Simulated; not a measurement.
AgBr, DFT, PBE, all-electron LAPW, scalar-relativistic, run on 1 thread of Intel(R) Xeon(R) 6975P-C (Granite Rapids) on a shared host.

The cell is COD entry 9011682, as deposited and not checked against the literature; nothing was relaxed. The listed cell was then made from it by scaling, straining or moving an atom.

Command: `dft run input.yaml --threads 1 --pin off --max-ram 3072MiB --backend cpu --events-out ev --progress --plain --runs-dir out`

```yaml
crystal:
  lattice:
    - [0.0, 2.88605, 2.8571895]
    - [2.88605, 0.0, 2.8571895]
    - [2.88605, 2.88605, 0.0]
  atoms:
    - { symbol: Ag, position: [0.5, 0.5, 0.5] }
    - { symbol: Br, position: [0.0, 0.0, 0.0] }
kpoints:
  mp_grid: { grid: [7, 7, 7] }
  band_path:
    path:
      - [0.0, 0.0, 0.0]
      - [0.0, 0.5, 0.5]
      - [0.25, 0.75, 0.5]
      - [0.0, 0.5, 0.0]
      - [0.0, 0.0, 0.0]
      - [0.5, 0.5, 0.0]
      - [0.3775380063, 0.6224619937, 0.0]
      - [-0.3775380063, 0.3775380063, 0.0]
      - [0.0, 0.0, 0.0]
    npoints: 5
scf:
  occupations: { method: fermi_dirac, width: 0.03 }
hamiltonian:
  xc: pbe
  pseudopotentials: { kind: all_electron, lapw: { basis_error: 0.0005 } }
output:
  forces: true
  stress: true
  eigenvalues: true
```

Q: How large is the problem that the program sets up?

A: 40 irreducible k-points, 395 plane waves at Γ, 27 bands.

Q: About how long does it take, and how much memory does it use?

A: 9.1 s of wall time for 7 SCF iterations, with a peak of 0.36 GiB. Times on shared machines scatter by tens of per cent.
